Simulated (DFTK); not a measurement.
The system is K.

```xyz
1
Lattice="0.0000 3.3919 3.3919 3.3919 0.0000 3.3919 3.3919 3.3919 0.0000" Properties=species:S:1:pos:R:3 pbc="T T T"
K     0.0000    0.0000    0.0000
```

This isn't the form of K at room conditions, which is bcc.

```yaml
Program: DFTK 0.8.2
Task: single point
Functional: PBE
Potentials_or_basis: dojo.nc.sr.pbe.v0_4_1.standard.upf (PBE)
Cutoff: 1007 eV
k_mesh: 7 × 7 × 7
Occupations: fermi-dirac, width 0.05 eV
Spin: no spin polarisation
```

On this cell: pressure -0.2 GPa; band gap on the k mesh none (metal or under the smearing width).

The same run follows on a disturbed copy (cell strained at random at fixed volume):

```
K
1.0
     0.03724    3.46883    3.28432
     3.35587    0.01206    3.30951
     3.40630    3.54444   -0.03837
K
1
Cartesian
  0.0197 -0.0036 -0.0017
```

Q: What does the disturbed cell give?

A: The energy (extrapolated to zero smearing) moves by +2.0 meV/atom; pressure -0.2 GPa; band gap on the k mesh none (metal or under the smearing width).

Stress tensor (GPa, compression positive):
```
-0.15 -0.07  0.02
-0.07 -0.28  0.06
 0.02  0.06 -0.13
```

Of two timed runs behind this (PBE single point), the shorter took 3.2 min of wall time and the longer 34 min, on one thread of Intel Xeon Platinum 8259CL (Skylake/Cascade Lake). Launch command: `julia --threads=1 run.jl`. The hosts were shared with other jobs, which can slow a run.
